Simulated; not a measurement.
Theory: DFT PBE, scalar-relativistic, plane waves, PAW. Cutoff 420 eV, Γ-centred meshes of about 0.25 Å⁻¹ or finer for metals and 0.3 Å⁻¹ for insulators (2π included), Gaussian smearing. No spin polarisation.

All energies are static (0 K, no zero-point motion).

Compare these two cells of HfSiO4, each relaxed at this level.

A. Space group Cmcm (No. 63), orthorhombic, a = 5.476 Å, b = 8.214 Å, c = 6.723 Å. Hf has 2 O at 2.01 Å and 4 O at 2.18 Å; Si has 4 O at 1.61–1.68 Å; O on its first site has 1 Si at 1.68 Å and 2 Hf at 2.18 Å; O on its second site is surrounded by 1 Si at 1.61 Å and 1 Hf at 2.01 Å.

B. Space group I4_1/amd (No. 141), tetragonal, a = 6.646 Å, c = 6.014 Å. Hf is surrounded by 4 O at 2.14 Å, 4 O at 2.28 Å and 2 Si at 3.01 Å; around Si lie 4 O at 1.64 Å and 2 Hf at 3.01 Å; around O lie 1 Si at 1.64 Å, 1 Hf at 2.14 Å and 1 Hf at 2.28 Å.

Task: Which form is favoured at zero pressure, and by what margin per atom?

Result: B is lower, by 132 meV/atom. A has space group Cmcm (No. 63), 12.6 Å³/atom and a gap of 3.19 eV on its mesh; B has the zircon type, space group I4_1/amd (No. 141), 11.1 Å³/atom and a gap of 5.33 eV. Counting O atoms around Hf and Si (those within 1.25 times the shortest such distance or 1.15 times the sum of covalent radii), A has Hf 6, Si 4 and B has Hf 8, Si 4. The denser one is the lower, and pressure would at first widen the difference. Both come from trial cells of a structure search. B has the structure into which a cell as deposited in COD relaxes.

These runs have no spin–orbit coupling, which can matter for Hf. Kohn–Sham gaps at this level usually fall short of measured ones. Cells relaxed within their symmetry can be saddle points.

Timing: 3 of the runs behind this (PBE cell relaxation; inputs of 12 atoms) took 38 s to 2 min of wall time each, on one thread of Intel Xeon Platinum 8488C (Sapphire Rapids). Launch command: `dft run input.yaml --threads 1 --pin off --max-ram 2560MiB --backend cpu --events-out ev --progress --plain --runs-dir out`. The hosts were shared, so the times are rough. The program was a development build.
